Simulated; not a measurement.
The system is HfGeTe.

```
Hf Te Ge
1.0
     3.87000    0.00000    0.00000
     0.00000    3.87000    0.00000
     0.00000    0.00000    8.50000
Hf Te Ge
2 2 2
Direct
  0.50000 0.00000 0.75900
  0.00000 0.50000 0.24100
  0.50000 0.00000 0.38000
  0.00000 0.50000 0.62000
  0.50000 0.50000 0.00000
  0.00000 0.00000 0.00000
```

| Quantity | Value |
| --- | --- |
| Program | unnamed code |
| Task | single point |
| Functional | PBE |
| Potentials or basis | built-in PAW |
| Cutoff | 420 eV (not typed: the program's choice for these potentials) |
| k mesh | 7 × 7 × 3 |
| Occupations | fermi-dirac, width 0.05 eV |
| Spin | no spin polarisation |

On this cell: pressure 2.4 GPa; largest force 0.734 eV/Å; band gap on the k mesh none (metal or under the smearing width).

The same run follows on a disturbed copy (atoms moved at random, drawn with an rms of 0.05 Å):

```xyz
6
Lattice="3.8700 0.0000 0.0000 0.0000 3.8700 0.0000 0.0000 0.0000 8.5000" Properties=species:S:1:pos:R:3 pbc="T T T"
Hf    1.9181    0.0032    6.4125
Hf    0.0325    1.9576    2.0696
Te    1.9303   -0.0673    3.2436
Te   -0.0499    1.9075    5.2254
Ge    1.9376    1.9559   -0.0036
Ge    0.0194   -0.0248    0.0280
```

Task: What does the disturbed cell give?

Result: The energy (extrapolated to zero smearing) moves by +5.8 meV/atom; pressure 2.2 GPa; largest force 0.831 eV/Å; band gap on the k mesh none (metal or under the smearing width).

Forces on the atoms (eV/Å):
```
Hf  -0.050 -0.102 -0.257
Hf  -0.308 -0.603  0.483
Te   0.073  0.574 -0.293
Te   0.299  0.051  0.474
Ge   0.108 -0.147 -0.075
Ge  -0.122  0.227 -0.333
```

Stress tensor (GPa, compression positive):
```
 1.90  0.12 -0.12
 0.12  2.18 -0.26
-0.12 -0.26  2.43
```

Time and hardware: of two timed runs behind this (PBE single point; inputs of 6 atoms), the shorter took 6.1 s of wall time and the longer 40 s, on 2 threads of Arm Neoverse V1. Launch command: `dft run input.yaml --threads 2 --pin off --max-ram 5120MiB --backend cpu --events-out ev --progress --plain --runs-dir out`. The hosts were shared, and the program was a development build.
